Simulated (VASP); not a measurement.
Set up this calculation in VASP 6.6.1, as the native input.

```
Task                   : single point
Functional             : PBEsol
Potentials or basis    : VASP PAW PBE potentials, release 64 (Al, As)
Cutoff                 : 520 eV
k mesh                 : 9 × 9 × 4
Occupations            : gaussian, width 0.02 eV
Spin                   : no spin polarisation
Dipole correction      : no
Further INCAR settings : ALGO = Fast; EDIFF = 1e-07; NBANDS = 16
```

The structure of AlAs lies in POSCAR:

```
AlAs
1.0
    4.0173229818     -0.0088452909      0.0243345558
   -2.0163217375      3.3934405166     -0.0147322474
    0.0399930544     -0.0048675757      6.3786290646
Al As
2 2
Direct
    0.3170405252      0.7421014088     -0.0270907026
    0.6618025056      0.3240897111      0.5198991367
    0.3372781441      0.6050079238      0.3680349355
    0.6838813236      0.3288009563      0.8911551101
```

The cell comes from a database or a generator and needn't be the stable form of this composition.

The cell isn't the ideal one: all atoms moved at random, cell strained at random.

One way to write it, as run:

INCAR

```
SYSTEM = AlAs
ALGO = Fast ; EDIFF = 1E-7
ENCUT = 520 ; GGA = PS
ISIF = 2 ; ISMEAR = 0
LASPH = .TRUE. ; LCHARG = .FALSE.
LREAL = .FALSE. ; LWAVE = .FALSE.
NBANDS = 16 ; NELM = 100
PREC = Accurate ; SIGMA = 0.02
```

KPOINTS

```
k-points
0
G
  9 9 4
  0 0 0
```

Potentials or basis: VASP PAW PBE potentials, release 64 (Al, As).

Command:

```console
$ cat potpaw_PBE.64/Al/POTCAR potpaw_PBE.64/As/POTCAR > POTCAR
$ mpirun -np 1 vasp_std > vasp.out
```

It gave:

The pressure is 8.0 GPa. The largest force is 5.556 eV/Å and the band gap on the k mesh is 0.39 eV, indirect (least direct gap 0.70 eV).

Caveat: the PAW data sets were made with another functional, which shifts forces and pressure a little; an odd mesh through Γ misses points on the zone boundary, where band edges often lie.

Wall time 2.1 min on 1 thread of AMD EPYC 9R45 96-Core Processor (Zen 5) (shared host), peak memory 0.32 GiB.
